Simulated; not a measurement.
Input and command of a calculation (plane waves; scalar-relativistic PAW potentials unless the input names others):

```yaml
crystal:
  lattice:
    - [5.2845353532, 3.0510279087, 1.3935484888]
    - [-5.2845353532, 3.0510279087, 1.3935484888]
    - [0.0, -6.1020558174, 1.3935484887]
  atoms:
    - { symbol: S, position: [0.2601435019, 0.1498985337, 0.9126932019] }
    - { symbol: S, position: [0.9126932019, 0.2601435019, 0.1498985337] }
    - { symbol: S, position: [0.1498985337, 0.9126932019, 0.2601435019] }
    - { symbol: S, position: [0.7398564981, 0.8501014663, 0.0873067981] }
    - { symbol: S, position: [0.0873067981, 0.7398564981, 0.8501014663] }
    - { symbol: S, position: [0.8501014663, 0.0873067981, 0.7398564981] }
basis:
  ecutwfc: 420
kpoints:
  mp_grid: { grid: [6, 6, 6] }
hamiltonian:
  xc: pbe
  dispersion: d3bj
scf:
  occupations: { method: gaussian, width: 0.02 }
  max_iter: 2
output:
  forces: true
  eigenvalues: true
  stress: true
```

```bash
dft run input.yaml --threads 2 --pin off --max-ram 5120MiB --backend cpu --events-out ev --progress --plain --runs-dir out
```

Abridged log:
```
Pseudopotentials: kind: paw
Pseudopotential: S, paw, valence charge 6, recommended cutoff 420 eV (normal)
Functional definition: PBE
Crystal: 6 atoms, lattice volume = 134.811 Å³
Basis set: ecut = 420 eV, 2645 PW (Γ), exchange–correlation on 90×90×90 points (8 copies of the dense FFT grid, shifted against one another)
Bands: 24, of which v1, the nominal top of the filled ones, is band 18 counted from 1 (17 counted from 0)
Symmetry: 6 space group operations
Space group: R-3 (ITA 148), of the structure as read, at distance tolerance 5.1e-5 Å
k-points: 40 of 216
Initial density: superposition of atomic densities (neutral atoms: chi_scale 0, normalization atom), corrected by the library's trained network
Initial wavefunctions: pseudopotential atomic-orbital guess
Functional: x = pbe(κ = 0.804, μ = 0.21951497), c = pbe(β = 0.06672455)
SCF iter   1: F=—  HF=-5413.309433 eV  |F-HF|=—  |Δ(HF+E_count)|=         —  Δρ=2.71e-3  dr2=6.83e-3  ethr=1.77e-3  ⟨swp⟩=4.3  Hψ=10748  notcnv=0
SCF iter   2: F=—  HF=-5413.307798 eV  |F-HF|=—  |Δ(HF+E_count)|=   1.64e-3  Δρ=1.40e-3  dr2=1.53e-3  ethr=1.90e-5  ⟨swp⟩=3.0  Hψ=5508  notcnv=0
```

Q: What should be changed?

A: The fault is too few SCF iterations (scf.max_iter: not typed → 2, the first being the value of the sound run). Setting it back cures it. The log, from which this was withheld above, says: «Error: did not converge after 2 iterations: dr2 = 1.53e-3 (threshold 1.00e-7), under the density mixer `msr1`, which `scf.mixing.algorithm: auto` chose by the deck's other keys (type `scf.mixing.algorithm: msr1` to keep it); raise `scf.max_iter`, which need not help a stalled SCF, or adjust the mixing (`scf.mixing`) or, under a smearing, its width (`scf.occupations.width` …» The run stopped without converging. A reference run on usual settings, whose relaxation ended at this geometry, converged, and the end of its own relaxation has pressure -0.01 GPa, largest force 0.004 eV/Å, gap on the mesh 1.87 eV.

It took 2.5 s on 2 threads of Arm Neoverse V1, on a shared host, peak memory 0.4 GiB.